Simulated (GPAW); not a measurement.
Runs of GPAW 26.7.0 on NaCl. The structure is cubic, space group Pm-3m (No. 221). Conventional cell: a = 3.502 Å, b = 3.502 Å, c = 3.502 Å, α = 90.00°, β = 90.00°, γ = 90.00°. Cl (site symmetry m-3m) has 8 Na at 3.03 Å as nearest neighbours. Na (site symmetry m-3m) has 8 Cl at 3.03 Å as nearest neighbours. Measurements of this composition are mostly on another form, of space group No. 225.

```csv
task,level,potentials or basis,cell,smearing,optimizer,fmax,max steps,convergence,eigensolver,gap on the mesh (eV),pressure (GPa),relaxed volume (Å³/atom)
relaxation of cell and atoms,revPBE+D3(BJ),"the program's PAW data sets (release 1.2.1) made for this functional, pw",relaxed,fermi-dirac 0.05 eV,FIRE,0.01 eV/Å,100,density=1e-05 forces=0.0001,-,4.45,0.1,20.24
relaxation of cell and atoms,RPBE+D3(BJ),"the program's PAW data sets (release 1.2.1) made for this functional, pw",relaxed,fermi-dirac 0.05 eV,FIRE,0.05 eV/Å,60,density=1e-05 forces=0.0001,-,5.51,0.5,15.90
relaxation of cell and atoms,PBEsol+D4,"PAW data sets generated in the run's folder for this functional, pw",relaxed,fermi-dirac 0.05 eV,LBFGS,0.05 eV/Å,100,density=1e-05 forces=0.0001,-,4.08,0.2,20.02
single point,PBEsol+D4,"PAW data sets generated in the run's folder for this functional, pw",as given,fermi-dirac 0.05 eV,-,-,-,-,-,(a),-1.7,-
relaxation of cell and atoms,revPBE+D4,"the program's PAW data sets (release 1.2.1) made for this functional, pw",relaxed,fermi-dirac 0.05 eV,BFGS,0.01 eV/Å,40,density=1e-05 forces=0.0001,-,4.23,0.0,21.62
single point,LDA,"the program's PAW data sets (release 1.2.1) made for this functional, pw",as given,gaussian 0.02 eV,-,-,-,-,-,3.60,(b),-
relaxation of cell and atoms,BLYP+D3(BJ),"PAW data sets generated in the run's folder for this functional, pw",relaxed to 5 GPa,fermi-dirac 0.05 eV,FIRE,0.05 eV/Å,60,density=1e-05 forces=0.0001,davidson,4.89,5.2,-
relaxation of cell and atoms,BLYP+D4,"PAW data sets generated in the run's folder for this functional, pw",relaxed,fermi-dirac 0.05 eV,LBFGS,0.01 eV/Å,60,density=1e-05 forces=0.0001,davidson,4.06,0.0,21.27
```

Alike in all rows: no spin polarisation; k mesh 8 × 8 × 8; cutoff (eV) 800.

Q: Fill in the values left out.

A: (a) 3.84; (b) -3.0.

Caveats: the real-space grid changes only in steps as the cell moves (some runs); the volume moved by over 15 % at a fixed basis, so the end points are rough (some runs).

A k mesh can miss the band edges.

Runs at the PBE level aren't shown here.

Time and hardware: 8 timed runs behind this (inputs of 2 atoms) took 17 s to 3.9 min of wall time each (median 52 s), on one thread of Arm Neoverse V1. Of these: LDA single point, 17 s; PBEsol+D4 single point, 21 s; revPBE+D4 cell relaxation, 48 s; PBEsol+D4 cell relaxation, 55 s; BLYP+D3(BJ) cell relaxation, 3.6 min; revPBE+D3(BJ) cell relaxation, 3.9 min. The times give a sense of scale, and aren't a controlled comparison. The hosts were shared, so the times are rough.
